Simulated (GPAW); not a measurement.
Runs of GPAW 26.7.0 on TaW. Symmetry: Cmmm, No. 65, orthorhombic system. The conventional cell has a = 3.228 Å, b = 4.614 Å, c = 4.521 Å, α = 90.00°, β = 90.00°, γ = 90.00°. W (site symmetry mmm) has 4 Ta at 2.78 Å and 4 W at 2.82 Å as nearest neighbours. Ta (site symmetry mmm) is surrounded by 4 W at 2.78 Å and 4 Ta at 2.82 Å. The cell comes from a database or a generator and needn't be the stable form of this composition.

| level | cell | target pressure | gap on the mesh (eV) | pressure (GPa) | relaxed volume (Å³/atom) |
| --- | --- | --- | --- | --- | --- |
| PBEsol+D4 | relaxed | - | none | 0.0 | (a) |
| PBEsol | relaxed to 10 GPa | 10 GPa | none | 9.9 | - |
| PBEsol | relaxed to 2 GPa | 2 GPa | none | 2.0 | - |
| PBEsol | relaxed | - | none | 0.1 | 16.52 |
| PBEsol+D3 | relaxed | - | none | -0.1 | 16.13 |

Alike in all rows: task relaxation of cell and atoms; potentials or basis PAW data sets generated in the run's folder for this functional, pw; no spin polarisation; k mesh 7 × 7 × 5; cutoff (eV) 600; smearing fermi-dirac 0.05 eV.

Problem. Estimate the missing entries.

Solution. (a) 16.36.

Caveats: the real-space grid changes only in steps as the cell moves; pairwise dispersion overbinds metals, which lowers pressure and volume (some runs).

A k mesh can miss the band edges, and the runs leave out spin-orbit coupling on Ta, W.

A gap of «none» marks a metal or a gap under the smearing width.

Wall times with 2 atoms in the input: PBEsol+D3 cell relaxation, 55 s; PBEsol+D4 cell relaxation, 57 s; PBEsol cell relaxation (3 runs), 52 s to 1.7 min each. They ran on one thread of Arm Neoverse V2 or Intel Xeon 6975P-C (Granite Rapids). This isn't a like-for-like benchmark. The hosts were shared, so the times are rough.
